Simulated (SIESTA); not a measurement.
## MgSe: single point with PBEsol

Crystal: MgSe.

```
CELL_PARAMETERS angstrom
5.93786 0.00000 0.00000
0.00000 5.93786 0.00000
0.00000 0.00000 5.93786
ATOMIC_POSITIONS crystal
Se 0.25000 0.25000 0.25000
Se 0.75000 0.75000 0.25000
Se 0.75000 0.25000 0.75000
Se 0.25000 0.75000 0.75000
Mg 0.00000 0.00000 0.00000
Mg 0.00000 0.50000 0.50000
Mg 0.50000 0.00000 0.50000
Mg 0.50000 0.50000 0.00000
```

The cell comes from a database or a generator and needn't be the stable form of this composition.

| Quantity | Value |
| --- | --- |
| Program | SIESTA 5.4.2 |
| Task | single point |
| Functional | PBEsol |
| Potentials or basis | PseudoDojo 0.4 standard (PBEsol files) |
| Basis | DZP (energy shift 0.003 Ry; two zetas on semicore shells) |
| Grid cutoff | 800 Ry |
| Energy shift | 0.003 Ry |
| k mesh | 5 × 5 × 5 |
| Occupations | fermi-dirac, width 0.05 eV |
| Spin | no spin polarisation |

The pressure is 1.1 GPa. The band gap on the k mesh is 2.53 eV and the hirshfeld charges are Se -0.27; Mg +0.27 e. The voronoi charges are Se -0.36; Mg +0.36 e.

It took 87 s on 1 thread of Arm Neoverse V2 (shared host), peak memory 0.66 GiB.

Caveat: Mulliken charges of long-ranged orbitals can have an unphysical sign; an odd mesh through Γ misses points on the zone boundary, where band edges often lie; the basis of atomic orbitals isn't converged, which shifts pressures, moduli and gaps. A hybrid or GW would open this gap; PBEsol tends to underestimate it.
